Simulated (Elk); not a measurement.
Files that Elk wrote for TbMg, in atomic units. The calculation used DFT, PBE, all-electron APW+lo, Dirac cores, scalar-relativistic bands in Elk 11.2.3 with local patches.

```
CELL_PARAMETERS angstrom
3.77800 0.00000 0.00000
0.00000 3.77800 0.00000
0.00000 0.00000 3.77800
ATOMIC_POSITIONS crystal
Tb 0.50000 0.50000 0.50000
Mg 0.00000 0.00000 0.00000
```

The cell comes from COD entry 1522842, which wasn't checked; take it as a given geometry.

Settings: a Γ-centred 9×9×9 k mesh, Fermi–Dirac smearing of 0.0272 eV, R·Kmax = 8 on the mean sphere radius, lmax = 10, spin-polarised from start moments Tb1 up, ending with a cell moment of 6.14 μB; Elk's stock basis has no local orbital for empty d or f shells, so empty levels can lie too high; no run of a second program bears this one out, and levels, gaps and moments can depend on Elk's basis and start.

Where the f shell is localised, expect the real compound to differ from this run without U.

LSJ.OUT

```
Expectation values are computed only over the muffin-tin
Species : 1 (Tb)
 atom : 1
  L :   0.5094189207E-16 -0.3125005116E-17  0.2220333817E-15
  S :    0.000000000       0.000000000       2.934131170    
  J :   0.5094189207E-16 -0.3125005116E-17   2.934131170    
Species : 2 (Mg)
 atom : 1
  L :   0.1057721346E-18 -0.8064267561E-19 -0.4401924348E-18
  S :    0.000000000       0.000000000      0.1764014702E-02
  J :   0.1057721346E-18 -0.8064267561E-19  0.1764014702E-02
```

EVALCORE.OUT

```
Species :    1 (Tb), atom :    1
 n =  1, l =  0, k =  1 :   -1903.617078    
 n =  2, l =  0, k =  1 :   -315.2131655    
 n =  2, l =  1, k =  1 :   -299.5077862    
 n =  2, l =  1, k =  2 :   -272.0704865    
 n =  3, l =  0, k =  1 :   -69.76138091    
 n =  3, l =  1, k =  1 :   -62.93878611    
 n =  3, l =  1, k =  2 :   -57.27482282    
 n =  3, l =  2, k =  2 :   -45.53295541    
 n =  3, l =  2, k =  3 :   -44.29753337    
 n =  4, l =  0, k =  1 :   -13.64405876    
 n =  4, l =  1, k =  1 :   -10.97036313    
 n =  4, l =  1, k =  2 :   -9.706132701    
 n =  4, l =  2, k =  2 :   -5.304659312    
 n =  4, l =  2, k =  3 :   -5.075677426    
Species :    2 (Mg), atom :    1
 n =  1, l =  0, k =  1 :   -45.91416812
```

LINENGY.OUT

```
Species : 1 (Tb), atom : 1
 APW functions :
  l = 0, energy derivative = 0 :   0.1500000000    
  l = 1, energy derivative = 0 :   0.1500000000    
  l = 2, energy derivative = 0 :   0.1500000000    
  l = 3, energy derivative = 0 :   0.1500000000    
  l = 4, energy derivative = 0 :   0.1500000000    
  l = 5, energy derivative = 0 :   0.1500000000    
  l = 6, energy derivative = 0 :   0.1500000000    
  l = 7, energy derivative = 0 :   0.1500000000    
  l = 8, energy derivative = 0 :   0.1500000000    
  l = 9, energy derivative = 0 :   0.1500000000    
  l = 10, energy derivative = 0 :   0.1500000000    
 local-orbital functions :
  l.o. = 1, l = 0, energy derivative = 0 :   0.1500000000    
  l.o. = 1, l = 0, energy derivative = 1 :   0.1500000000    
  l.o. = 2, l = 1, energy derivative = 0 :   0.1500000000    
  l.o. = 2, l = 1, energy derivative = 1 :   0.1500000000    
  l.o. = 3, l = 2, energy derivative = 0 :   0.1500000000    
  l.o. = 3, l = 2, energy derivative = 1 :   0.1500000000    
  l.o. = 4, l = 3, energy derivative = 0 :   0.1500000000    
  l.o. = 4, l = 3, energy derivative = 1 :   0.1500000000    
  l.o. = 5, l = 3, energy derivative = 0 :   0.1500000000    
  l.o. = 5, l = 3, energy derivative = 0 :   0.1394165698    
  l.o. = 6, l = 0, energy derivative = 0 :   0.1500000000    
  l.o. = 6, l = 0, energy derivative = 0 :   -1.440012810    
  l.o. = 7, l = 1, energy derivative = 0 :   0.1500000000    
  l.o. = 7, l = 1, energy derivative = 0 :  -0.5836143630    
  l.o. = 8, l = 3, energy derivative = 0 :   0.1500000000    
  l.o. = 8, l = 3, energy derivative = 1 :   0.1500000000    
  l.o. = 8, l = 3, energy derivative = 2 :   0.1500000000    
Species : 2 (Mg), atom : 1
 APW functions :
  l = 0, energy derivative = 0 :   0.1500000000    
  l = 1, energy derivative = 0 :   0.1500000000    
  l = 2, energy derivative = 0 :   0.1500000000    
  l = 3, energy derivative = 0 :   0.1500000000    
  l = 4, energy derivative = 0 :   0.1500000000    
  l = 5, energy derivative = 0 :   0.1500000000    
  l = 6, energy derivative = 0 :   0.1500000000    
  l = 7, energy derivative = 0 :   0.1500000000    
  l = 8, energy derivative = 0 :   0.1500000000    
  l = 9, energy derivative = 0 :   0.1500000000    
  l = 10, energy derivative = 0 :   0.1500000000    
 local-orbital functions :
  l.o. = 1, l = 0, energy derivative = 0 :   0.1500000000    
  l.o. = 1, l = 0, energy derivative = 1 :   0.1500000000    
  l.o. = 2, l = 1, energy derivative = 0 :   0.1500000000    
  l.o. = 2, l = 1, energy derivative = 1 :   0.1500000000    
  l.o. = 3, l = 0, energy derivative = 0 :   0.1500000000    
  l.o. = 3, l = 0, energy derivative = 0 :   -2.564998405    
  l.o. = 4, l = 1, energy derivative = 0 :   0.1500000000    
  l.o. = 4, l = 1, energy derivative = 0 :   -1.342971468    
  l.o. = 5, l = 1, energy derivative = 0 :   0.1500000000    
  l.o. = 5, l = 1, energy derivative = 1 :   0.1500000000    
  l.o. = 5, l = 1, energy derivative = 2 :   0.1500000000
```

(1) The reference level, the Fermi level, lies at 0.20280 Ha. How far below it, in eV, is the 3d3/2 level of the first atom?

Results:

(1) 1244.5 eV.

The Elk run behind this (2 atoms in its input) needed 4.5 min of wall time on one thread (processor not recorded).
